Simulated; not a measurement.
**PbI2 (P6_3mc): other levels of theory at one geometry**

The task here is to estimate one member of a computed series from the others.

Computed with an electronic-structure code (DFT at several levels, plane waves, PAW, unless a step's input says otherwise).

1 further run of the same task is left out (it didn't finish). Runs told in other sessions of the task aren't counted.

## The structure to begin with

Symmetry: P6_3mc, No. 186, hexagonal system. Conventional cell: a = 4.674 Å, b = 4.674 Å, c = 15.714 Å, α = 90.00°, β = 90.00°, γ = 120.00°. Pb (site symmetry 3m) has 6 I at 3.28 Å in its first shell of neighbours. Around I (site symmetry 3m) lie 3 Pb at 3.28 Å.

As a file:

```cif
data_structure
_symmetry_space_group_name_H-M 'P6_3mc'
_symmetry_Int_Tables_number 186
_cell_length_a 4.6739
_cell_length_b 4.6739
_cell_length_c 15.7136
_cell_angle_alpha 90.000
_cell_angle_beta 90.000
_cell_angle_gamma 120.000
_cell_volume 297.27
loop_
_atom_site_label
_atom_site_type_symbol
_atom_site_symmetry_multiplicity
_atom_site_Wyckoff_symbol
_atom_site_fract_x
_atom_site_fract_y
_atom_site_fract_z
_atom_site_occupancy
Pb1 Pb 2 b 0.33333 0.66667 0.00000 1
I1 I 2 b 0.33333 0.66667 0.38166 1
I2 I 2 a 0.00000 0.00000 0.61833 1
```

An earlier run at PBE left this cell at 49.546 Å³/atom and 0.00 GPa (8×8×2 mesh), mesh gap 2.45 eV.

Levels to run: PBE+SOC; r²SCAN; PBEsol; LDA; HSE06. Hardware: 4 threads of Intel Xeon Platinum 8488C (Sapphire Rapids), shared host.

Set-up of the first run:

File input.yaml:

```yaml
crystal:
  lattice:
    - [4.6738544275, 0.0, 0.0]
    - [-2.3369272138, 4.0476766678, 0.0]
    - [0.0, 0.0, 15.7136277675]
  atoms:
    - { symbol: Pb, position: [0.3333333333, 0.6666666667, 4.6229e-06] }
    - { symbol: Pb, position: [0.6666666667, 0.3333333333, 0.5000046229] }
    - { symbol: I, position: [0.3333333333, 0.6666666667, 0.3816648709] }
    - { symbol: I, position: [0.6666666667, 0.3333333333, 0.8816648709] }
    - { symbol: I, position: [0.0, 0.0, 0.6183305062] }
    - { symbol: I, position: [0.0, 0.0, 0.1183305062] }
basis:
  ecutwfc: 420
  ecutrho_ratio: 4
kpoints:
  mp_grid: { grid: [8, 8, 2] }
hamiltonian:
  xc: pbe
scf:
  occupations: { method: gaussian, width: 0.05 }
output:
  forces: true
  stress: true
  eigenvalues: true
  populations: true
  dos: { projected: true, de: 0.02 }
  write_density: true
  write_potential: true
  elf: true
  volumetric_format: npy
magnetization:
  noncollinear: true
  spin_orbit: true
```

The run is started by

```
$ dft run input.yaml --threads 4 --pin off --max-ram 7168MiB --backend cpu --events-out ev --progress --plain --runs-dir out
```

Among the steps run: PBE+SOC; r²SCAN; PBEsol; LDA; HSE06.

One table of the session follows, with a row left open; its other results are not shown here.

| level | gap on the mesh (eV) | pressure (GPa) |
| --- | --- | --- |
| PBE | 2.45 | 0.0 |
| LDA | 2.27 | -2.1 |
| PBEsol | 2.37 | -1.3 |
| PBE+SOC | 1.70 | 0.0 |
| r²SCAN | ? | ? |
| HSE06 | 3.23 | -0.4 |

Q: Estimate the row for r²SCAN from the others.

As computed: gap on the mesh (eV): 2.86; pressure (GPa): -0.5. In the column «gap on the mesh (eV)» it lies between PBE (2.45) and HSE06 (3.23).

The pressure runs from -2.1 GPa (LDA) to 0.0 GPa (PBE+SOC); a negative pressure means that level wants a smaller cell, a positive one a larger cell. The gap is widest with HSE06 (3.23 eV) and narrowest with PBE+SOC (1.70 eV). Total energies of different levels have different zeros and can't be compared.

Caveats from the session: Warnings in the runs' records: stress exchange threshold loose, stress scf threshold loose.

Wall-clock times with 6 atoms in the input: PBEsol single point, 5.8 s; LDA single point, 6 s; r2SCAN single point, 12 s; HSE06 single point, 30 s; PBE single point, 50 s; PBE single point with spin-orbit coupling, 68 s. They ran on 4 threads of Intel Xeon Platinum 8488C (Sapphire Rapids). Each time covers all that its run computed. The machines were shared with other jobs. The program was a development build.
